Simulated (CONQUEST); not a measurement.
# HfZrC2: equation of state with PBE

HfZrC2:

```
CELL_PARAMETERS angstrom
3.30630 0.00000 0.00000
0.00000 3.30630 0.00000
0.00000 0.00000 4.66789
ATOMIC_POSITIONS crystal
Hf 0.00000 0.00000 0.00000
Zr 0.50000 0.50000 0.50000
C 0.50000 0.50000 0.00000
C 0.00000 0.00000 0.50000
```

The cell comes from a database or a generator and needn't be the stable form of this composition.

- Program: CONQUEST 1.3
- Task: equation of state
- Functional: PBE
- Potentials or basis: PseudoDojo NC PBE, DZP, grid of 32 × 32 × 48 points
- k mesh: 8 × 8 × 6
- Occupations: fermi-dirac, width 0.05 eV
- Spin: no spin polarisation

```
Equilibrium volume                        : 12.88 Å³/atom
Bulk modulus at fixed shape and positions : 234 GPa
Pressure derivative of the bulk modulus   : 3.5 (rough: it moves with the points fitted)
```

Energy against volume, from the lowest point:
| volume (Å³/atom) | energy (meV/atom) |
| --- | --- |
| 11.991 | 49.58 |
| 12.247 | 23.95 |
| 12.502 | 7.93 |
| 12.757 | 0.24 |
| 13.012 | 0.00 |
| 13.267 | 7.17 |
| 13.522 | 20.72 |

All runs of the series together: 27 min on 1 thread of AMD EPYC 7B13 (Zen 3) (shared host).

Caveat: the DZP basis gives volumes some 2 % larger than converged bases do, and moduli off by several per cent; the cell was scaled at fixed shape and fractional positions, which overstates the stiffness of a crystal with free parameters, most of all of layers and chains; the basis of atomic orbitals isn't converged, which shifts pressures, moduli and gaps. The run has no spin-orbit coupling, so splittings on Hf are missing.
